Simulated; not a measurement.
**KYO2: energies, forces and stress near the listed structure**

Aim: see how energy, forces, stress and gap of KYO2 answer to random distortions, swapped elements. Nothing is relaxed unless a step says so.

Computed with an electronic-structure code (DFT PBE, scalar-relativistic, plane waves, PAW, unless a step's input says otherwise).

### Step 1. The system as given

The structure is trigonal, space group R-3m (No. 166). The conventional cell has a = 3.456 Å, b = 3.456 Å, c = 18.582 Å, α = 90.00°, β = 90.00°, γ = 120.00°. K (site symmetry -3m) is surrounded by 6 O at 2.79 Å. Around Y (site symmetry -3m) lie 6 O at 2.30 Å. O (site symmetry 3m) has 3 Y at 2.30 Å and 3 K at 2.79 Å as nearest neighbours.

Structure file:

```cif
data_structure
_symmetry_space_group_name_H-M 'P 1'
_symmetry_Int_Tables_number 1
_cell_length_a 6.5076
_cell_length_b 6.5076
_cell_length_c 6.5076
_cell_angle_alpha 30.802
_cell_angle_beta 30.802
_cell_angle_gamma 30.802
_cell_volume 64.09
loop_
_atom_site_label
_atom_site_type_symbol
_atom_site_fract_x
_atom_site_fract_y
_atom_site_fract_z
_atom_site_occupancy
K1 K 0.00000 0.00000 0.00000 1
Y1 Y 0.50000 0.50000 0.50000 1
O1 O 0.22873 0.22873 0.22873 1
O2 O 0.77127 0.77127 0.77127 1
```

The structure comes from the Materials Project (structure only).

### Step 2. A random distortion, cell strained

What differs from the listed cell: strain xx, yy, zz, yz, xz, xy = +4.7, +4.5, +5.2, -0.3, -0.3, +1.0 %; atoms moved by 0.15 Å root mean square, at most 0.19 Å.

Input file input.yaml:

```yaml
crystal:
  lattice:
    - [1.8034916516, 1.0424612437, 6.5080957374]
    - [-1.8146299238, 1.0078962854, 6.516771542]
    - [-0.035503268, -2.1018304638, 6.5207253942]
  atoms:
    - { symbol: K, position: [0.0331614517, -0.0028924035, -0.0231445214] }
    - { symbol: "Y", position: [0.5427610105, 0.4543767002, 0.4979124141] }
    - { symbol: O, position: [0.2076097057, 0.2701643884, 0.201790598] }
    - { symbol: O, position: [0.7164718574, 0.778349554, 0.8234376305] }
basis:
  ecutwfc: 420
kpoints:
  mp_grid: { grid: [9, 9, 9] }
hamiltonian:
  xc: pbe
scf:
  occupations: { method: gaussian, width: 0.02 }
output:
  forces: true
  stress: true
  eigenvalues: true
```

On the command line:

```
$ dft run input.yaml --threads 1 --pin off --max-ram 1331MiB --backend cpu --events-out ev --progress --plain --runs-dir out
```

Standard output (excerpt; [...] marks lines left out):

```text
Warning: RAYON_NUM_THREADS=1 ignored (pool sized by the plan → 1); use --threads N
[...]
Pseudopotentials: kind: paw
Pseudopotential: K, paw, valence charge 9, recommended cutoff 420 eV (normal), K.paw
Pseudopotential: Y, paw, valence charge 11, recommended cutoff 420 eV (normal), Y.paw
Pseudopotential: O, paw, valence charge 6, recommended cutoff 420 eV (normal), O.paw
Functional definition: PBE
[...]
Crystal: 4 atoms, lattice volume = 73.705 Å³
Basis set: ecut = 420 eV, 1433 PW (Γ), FFT grids on a1−a2, a2−a3, a1, exchange–correlation on 50×48×96 points (8 copies of the dense FFT grid, shifted against one another)
Bands: 20, of which v1, the nominal top of the filled ones, is band 16 counted from 1 (15 counted from 0)
Symmetry: 1 space group operations
Space group: P1 (ITA 1), of the structure as read, at distance tolerance 4.2e-5 Å
k-points: 365 of 729 (time reversal used)
[...]
SCF iter   1: F=—  HF=-6527.071683 eV  |F-HF|=—  |Δ(HF+E_count)|=         —  Δρ=1.09e-3  dr2=6.92e-4  ethr=1.77e-3  ⟨swp⟩=6.5  Hψ=38212  notcnv=0
[...]
SCF iter   7: F=-6527.070394 eV  HF=-6527.070394 eV  |F-HF|=1.48e-8  |Δ(HF+E_count)|=   2.36e-7  Δρ=5.86e-6  dr2=1.78e-8  ethr=3.13e-10  ⟨swp⟩=5.0  Hψ=32985  notcnv=0
[...]
SCF converged after 7 iterations
Free energy (F): -6527.070394 eV
[...]
E sigma→0 (E₀):  -6527.070394 eV
Fermi energy:    7.526884 eV
[...]
--- Forces (eV/Å), atoms counted from 1 ---
  atom   1  K     -0.09209735    -0.07006934    -0.29915763
  atom   2  Y     -0.34536722    -0.12272479     0.72639536
  atom   3  O      0.22918856    -0.27251452    -0.29886218
  atom   4  O      0.20834111     0.46531995    -0.12834983
[...]
--- Stress (GPa, compression-positive) ---
       -5.719771      -0.949188       0.572106
       -0.949188      -7.446198      -1.229385
        0.572106      -1.229385      -5.035764
  P = ⅓ Tr σ = -6.0672 GPa (-60.672 kbar)
--- Band table (eV; the first three rows and the last of 365) ---
  k-point 0: bands = ["-34.0539", "-23.0266", "-14.4541", "-13.9022", "-13.8071", "-9.4543", "-8.7162", "-6.3255", "-6.2865", "-6.2719", "3.6577", "4.3103", "4.4400", "5.6105", "5.7157", "5.8182", "9.2356", "11.5140", "11.8376", "12.0987"]
[...]
```

Wall time 47 s (1 thread of an Arm CPU, shared host); peak memory 0.8 GiB.

Sizes of the forces (eV/Å): K1 0.32, Y2 0.81, O3 0.46, O4 0.53.

### Step 3. Substitution of an element: O → S, first probe

What differs from the listed cell: S takes all sites of O, and lengths are scaled by 1.089 as a first guess of the size; strain xx, yy, zz, yz, xz, xy = +0.0, +0.0, +0.0, +0.0, +0.0, +0.0 %.

Input file input.yaml:

```yaml
crystal:
  lattice:
    - [1.8814806563, 1.0862733634, 6.7432866704]
    - [-1.8814806563, 1.0862733634, 6.7432866704]
    - [0.0, -2.1725467269, 6.7432866704]
  atoms:
    - { symbol: K, position: [0.0, 0.0, 0.0] }
    - { symbol: "Y", position: [0.5, 0.5, 0.5] }
    - { symbol: S, position: [0.22872689, 0.22872689, 0.22872689] }
    - { symbol: S, position: [0.77127311, 0.77127311, 0.77127311] }
basis:
  ecutwfc: 420
kpoints:
  mp_grid: { grid: [6, 6, 6] }
hamiltonian:
  xc: pbe
scf:
  occupations: { method: gaussian, width: 0.1 }
output:
  forces: true
  stress: true
  eigenvalues: true
```

On the command line:

```
$ dft run input.yaml --threads 1 --pin off --max-ram 1331MiB --backend cpu --events-out ev --progress --plain --runs-dir out
```

Standard output (excerpt; [...] marks lines left out):

```text
Warning: RAYON_NUM_THREADS=1 ignored (pool sized by the plan → 1); use --threads N
[...]
Pseudopotentials: kind: paw
Pseudopotential: K, paw, valence charge 9, recommended cutoff 420 eV (normal), K.paw
Pseudopotential: Y, paw, valence charge 11, recommended cutoff 420 eV (normal), Y.paw
Pseudopotential: S, paw, valence charge 6, recommended cutoff 420 eV (normal), S.paw
Functional definition: PBE
[...]
Crystal: 4 atoms, lattice volume = 82.692 Å³
Basis set: ecut = 420 eV, 1637 PW (Γ), FFT grids on a1−a3, a2−a3, a3, exchange–correlation on 54×54×96 points (8 copies of the dense FFT grid, shifted against one another)
Bands: 20, of which v1, the nominal top of the filled ones, is band 16 counted from 1 (15 counted from 0)
Symmetry: 12 space group operations
Space group: R-3m (ITA 166), of the structure as read, at distance tolerance 4.4e-5 Å
k-points: 32 of 216
[...]
SCF iter   6: F=-7196.601109 eV  HF=-7196.601109 eV  |F-HF|=5.72e-9  |Δ(HF+E_count)|=   9.97e-8  Δρ=1.96e-6  dr2=4.22e-9  ethr=3.13e-10  ⟨swp⟩=5.1  Hψ=2707  notcnv=0
[...]
SCF converged after 6 iterations
Free energy (F): -7196.601109 eV
[...]
E sigma→0 (E₀):  -7196.601109 eV
Fermi energy:    9.220537 eV
[...]
--- Forces (eV/Å), atoms counted from 1 ---
  atom   1  K      0.00000000    -0.00000000     0.00000000
  atom   2  Y     -0.00000000     0.00000000     0.00000000
  atom   3  S      0.00000000    -0.00000000     3.02420876
  atom   4  S      0.00000000     0.00000000    -3.02420876
[...]
--- Stress (GPa, compression-positive) ---
       25.245112       0.000000       0.000000
        0.000000      25.245112       0.000000
        0.000000       0.000000      22.413954
  P = ⅓ Tr σ = 24.3014 GPa (243.014 kbar)
--- Band table (eV; the first three rows and the last of 32) ---
  k-point 0: bands = ["-32.2278", "-20.8469", "-12.6309", "-12.3097", "-12.3097", "-4.7135", "-4.2235", "-4.2235", "-4.1294", "-2.0612", "4.3865", "5.5097", "5.5097", "7.7467", "8.1789", "8.1789", "11.5622", "11.5622", "12.0459", "13.1202"]
[...]
```

Wall time 2.7 s (1 thread of an Arm CPU, shared host); peak memory 0.42 GiB.

### Step 4. Substitution of an element: O → S

Edit input.yaml of step 3 so:

```diff
@@ -13,3 +13,3 @@
 kpoints:
-  mp_grid: { grid: [6, 6, 6] }
+  mp_grid: { grid: [9, 9, 9] }
 hamiltonian:
@@ -17,3 +17,3 @@
 scf:
-  occupations: { method: gaussian, width: 0.1 }
+  occupations: { method: gaussian, width: 0.02 }
 output:
```

On the command line:

```
$ dft run input.yaml --threads 1 --pin off --max-ram 1331MiB --backend cpu --events-out ev --progress --plain --runs-dir out
```

Standard output (excerpt; [...] marks lines left out):

```text
Warning: RAYON_NUM_THREADS=1 ignored (pool sized by the plan → 1); use --threads N
[...]
Pseudopotentials: kind: paw
Pseudopotential: K, paw, valence charge 9, recommended cutoff 420 eV (normal), K.paw
Pseudopotential: Y, paw, valence charge 11, recommended cutoff 420 eV (normal), Y.paw
Pseudopotential: S, paw, valence charge 6, recommended cutoff 420 eV (normal), S.paw
Functional definition: PBE
[...]
Crystal: 4 atoms, lattice volume = 82.692 Å³
Basis set: ecut = 420 eV, 1637 PW (Γ), FFT grids on a1−a3, a2−a3, a3, exchange–correlation on 54×54×96 points (8 copies of the dense FFT grid, shifted against one another)
Bands: 20, of which v1, the nominal top of the filled ones, is band 16 counted from 1 (15 counted from 0)
Symmetry: 12 space group operations
Space group: R-3m (ITA 166), of the structure as read, at distance tolerance 4.4e-5 Å
k-points: 85 of 729
[...]
SCF iter   6: F=-7196.603339 eV  HF=-7196.603339 eV  |F-HF|=5.55e-9  |Δ(HF+E_count)|=   1.37e-7  Δρ=1.88e-6  dr2=3.62e-9  ethr=3.13e-10  ⟨swp⟩=5.0  Hψ=7133  notcnv=0
[...]
SCF converged after 6 iterations
Free energy (F): -7196.603339 eV
[...]
E sigma→0 (E₀):  -7196.603339 eV
Fermi energy:    9.236765 eV
[...]
--- Forces (eV/Å), atoms counted from 1 ---
  atom   1  K      0.00000000     0.00000000    -0.00000000
  atom   2  Y      0.00000000     0.00000000     0.00000000
  atom   3  S      0.00000000    -0.00000000     3.02553944
  atom   4  S      0.00000000     0.00000000    -3.02553944
[...]
--- Stress (GPa, compression-positive) ---
       25.211220       0.000000       0.000000
        0.000000      25.211220       0.000000
        0.000000       0.000000      22.423996
  P = ⅓ Tr σ = 24.2821 GPa (242.821 kbar)
--- Band table (eV; the first three rows and the last of 85) ---
  k-point 0: bands = ["-32.2268", "-20.8467", "-12.6298", "-12.3089", "-12.3089", "-4.7134", "-4.2233", "-4.2233", "-4.1306", "-2.0622", "4.3859", "5.5089", "5.5089", "7.7456", "8.1777", "8.1777", "11.5623", "11.5623", "12.0460", "13.1198"]
[...]
```

It took 6.5 s on 1 thread of an Arm CPU, shared host; peak memory 0.48 GiB.

### Step 5. Results

| step | case | energy (meV/atom) | pressure (GPa) | largest force (eV/Å) | gap on the mesh (eV) |
| --- | --- | --- | --- | --- | --- |
| 2 | a random distortion, cell strained | +0.0 | -6.1 | 0.81 | 3.42 |
| 4 | substitution of an element: O → S | n/a | 24.3 | 3.03 | 2.12 |

Energies are counted from step 2, with the smearing taken to zero. Other atoms or functionals have another zero of energy (n/a). 

These are semilocal Kohn-Sham gaps, which aren't the measured quantity. Such gaps usually fall short of the measured ones.
